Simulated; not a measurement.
Input and command of a plane-wave DFT calculation:

```yaml
crystal:
  lattice:
    - [2.1984991988, 1.2693041043, 7.43]
    - [-2.1984991988, 1.2693041043, 7.43]
    - [0.0, -2.5386082085, 7.43]
  atoms:
    - { symbol: Ca, position: [0.2438269024, 0.226697267, 0.226697267] }
    - { symbol: Ca, position: [0.7812269024, 0.764097267, 0.764097267] }
    - { symbol: As, position: [0.5, 0.5, 0.5] }
    - { symbol: I, position: [0.0, 0.0, 0.0] }
basis:
  ecutwfc: 500
kpoints:
  mp_grid: { grid: [6, 6, 6] }
hamiltonian:
  xc: r2scan
scf:
  occupations: { method: gaussian, width: 0.05 }
output:
  forces: true
  stress: true
  eigenvalues: true
  write_density: true
  write_potential: true
  elf: true
  volumetric_format: npy
```

```bash
dft run input.yaml --threads 1 --pin off --max-ram 2560MiB --backend cpu --events-out ev --progress --plain --runs-dir out
```

Processor: Arm Neoverse V1, 1 thread, on a host shared with other jobs.

Estimate time, memory and problem size.

About 82 s on 1 thread of Arm Neoverse V1, with other jobs on the host, peak memory 0.84 GiB. It solves 32 bands at 68 k points (the mesh reduced by symmetry) with about 3111 plane waves, in 7 SCF iterations.
